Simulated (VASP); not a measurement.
The system is GaS.

```
Ga S
1.0
     3.58500    0.00000    0.00000
    -1.79250    3.10470    0.00000
     0.00000    0.00000   15.50000
Ga S
4 4
Cartesian
  1.7925 1.0349 12.8650
  0.0000 2.0698 5.1150
  1.7925 1.0349 10.3850
  0.0000 2.0698 2.6350
  1.7925 1.0349 6.2000
  0.0000 2.0698 13.9500
  1.7925 1.0349 1.5500
  0.0000 2.0698 9.3000
```

```yaml
Program: VASP 6.6.1
Task: single point
Functional: PBE
Potentials_or_basis: VASP PAW PBE potentials, release 64 (Ga_d, S)
Cutoff: 520 eV
k_mesh: 9 × 9 × 2
Occupations: fermi-dirac, width 0.05 eV
Spin: no spin polarisation
```

On this cell: pressure 2.1 GPa; largest force 0.244 eV/Å; band gap on the k mesh 1.60 eV, indirect (least direct gap 1.66 eV).

The same run follows on a disturbed copy (atoms moved at random, drawn with an rms of 0.05 Å):

```
Ga S
1.0
     3.58500    0.00000    0.00000
    -1.79250    3.10470    0.00000
     0.00000    0.00000   15.50000
Ga S
4 4
Direct
  0.66002 0.33413 0.83028
  0.32967 0.68056 0.33084
  0.68848 0.34979 0.66846
  0.32092 0.65092 0.17049
  0.65863 0.32260 0.39609
  0.32613 0.65619 0.90203
  0.67293 0.33484 0.09771
  0.33277 0.66573 0.59890
```

Question: What changes?

Answer: The energy moves by +13.8 meV/atom; pressure 2.2 GPa; largest force 1.187 eV/Å; band gap on the k mesh 1.52 eV, indirect (least direct gap 1.61 eV).

Forces on the atoms (eV/Å):
```
Ga   0.138 -0.191 -0.177
Ga   0.196 -0.664 -0.964
Ga  -0.394 -0.382  0.533
Ga   0.232  0.306 -0.048
S   -0.172  0.641  0.741
S   -0.096  0.230 -0.227
S   -0.256 -0.282  0.309
S    0.352  0.343 -0.167
```

Stress tensor (GPa, compression positive):
```
 2.84  0.42 -0.22
 0.42  2.66  0.79
-0.22  0.79  1.24
```

Caveats: an odd mesh through Γ misses points on the zone boundary, where band edges often lie; this functional lacks dispersion, which binds the layers, so the pressure and a relaxed spacing across them are unreliable (some runs).

Run times: of two timed runs behind this (PBE single point; inputs of 8 atoms), the shorter took 2.7 min of wall time and the longer 10 min, on one MPI rank of AMD EPYC 9R45 (Zen 5). Launch command: `mpirun -np 1 vasp_std > vasp.out`. The hosts were shared with other jobs.
